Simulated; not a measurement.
## Ta₃Ru: generalised stacking fault

These are results of DFT PBEsol, scalar-relativistic, plane waves, PAW, not measurements. Settings: plane waves to 420 eV, k-mesh 17×17×3 (Γ-centred), Gaussian smearing 0.15 eV. Spin–orbit coupling is left out, which can shift energies with elements as heavy as these. No spin polarisation. Energies are free energies at this smearing, counted from the undisturbed cell; pressure is positive in compression.

Reference structure (relaxed at this level; with this scan's settings it stands at 0.1 GPa; it needn't be the usual structure):

```yaml
crystal:
  lattice:
    - [-1.63462, 2.31805, 0.00000]
    - [-1.63462, -2.31805, 0.00000]
    - [0.00000, 0.00000, 17.49154]
  atoms:
    - { symbol: Ta, position: [0.50000, 0.50000, 0.19768] }
    - { symbol: Ta, position: [0.50000, 0.50000, 0.69768] }
    - { symbol: Ta, position: [0.00000, 0.00000, 0.06590] }
    - { symbol: Ta, position: [0.00000, 0.00000, 0.56590] }
    - { symbol: Ta, position: [0.50000, 0.50000, 0.93412] }
    - { symbol: Ta, position: [0.50000, 0.50000, 0.43412] }
    - { symbol: Ru, position: [0.00000, 0.00000, 0.81590] }
    - { symbol: Ru, position: [0.00000, 0.00000, 0.31590] }
```

The cut lies on the cell's a–b face, a (0 0 1) plane (indices in the standard cell, whose axes needn't be the Cartesian ones shown) of area 7.58 Å², between layers 2.30 Å apart. Vector c is tilted by f times 1·a + 1·b (length 3.269 Å) with the atoms' Cartesian places fixed: one unrelaxed fault a cell. The cell is metallic on the mesh throughout.

**Question.** Over the sampled range (0.0000 to 0.5000), is the undisturbed cell the lowest point?

**Answer.** Yes, every other sampled point lies higher.

The scan:

```
     f  γ (mJ/m²)
0.0000          0
0.1000        346
0.2000       1254
0.3000       2486
0.4000       3677
0.5000       4195
```

Cost: 6 runs of about 8.8 core-minutes in all, on Intel Xeon 6975P-C (Granite Rapids) (shared hosts).